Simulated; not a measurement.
## H4C: moving C off its site

H4C, I-43m, a = 4.958 Å (as given, not relaxed at this level: 0.5 GPa, forces to 0.22 eV/Å). The structure is a Materials Project entry; whether it is the stable form wasn't checked. The program: PBE+D3(BJ), PAW, 420 eV, Γ-centred 6×6×6 mesh on 5 atoms, Gaussian smearing 0.05 eV; no spin polarisation.

```yaml
crystal:
  lattice:
    - [-2.47892, 2.47892, 2.47892]
    - [2.47892, -2.47892, 2.47892]
    - [2.47892, 2.47892, -2.47892]
  atoms:
    - { symbol: H, position: [0.00000, 0.00000, 0.74631] }
    - { symbol: H, position: [0.74631, 0.00000, 0.00000] }
    - { symbol: H, position: [0.00000, 0.74631, 0.00000] }
    - { symbol: H, position: [0.25369, 0.25369, 0.25369] }
    - { symbol: C, position: [0.00000, 0.00000, 0.00000] }
```

Atom 5 (C) moves by x along the unit vector (0.707, -0.707, 0.000), with its periodic images; all else is held. y is the free energy of the cell over the start, F the force along the path summed over the moved atoms. Symmetry makes y even in x.

| x (Å) | y (meV) | F (eV/Å) |
| --- | --- | --- |
| -0.200 | 1053.3 | 10.76 |
| -0.100 | 258.8 | 5.21 |
| 0.000 | 0.0 | 0.00 |
| 0.025 | 16.1 | -1.29 |
| 0.050 | ? | ? |
| 0.075 | 145.2 | -3.89 |
| 0.125 | 405.8 | -6.55 |
| 0.150 | 586.7 | -7.93 |
| 0.175 | 802.3 | -9.33 |

Problem. Fit y = c2 x² + c4 x⁴ to the energies of the other rows, give the force constant, and predict energy and force of the missing row.

Solution. Least squares on the rows shown. y = 25740 x² + 14852 x⁴. The force constant is 2 c2 = 51.5 eV/Å² (for all images moving together, not for a lone atom). The force −dy/dx at the missing row is -2.58 eV/Å (computed -2.58). At x = 0.050 the fit asked for gives 64.4 meV. The run gave 64.4 meV, the same to the digits shown.

Time and hardware: 9 of the runs behind this (PBE+D3(BJ) single point; inputs of 5 atoms) took 1 to 3.6 s of wall time each (median 3.4 s), on one thread (processor not recorded). Launch command: `dft run input.yaml --threads 1 --pin off --max-ram 1228MiB --backend cpu --events-out ev --progress --plain --runs-dir out`. The program was a development build.
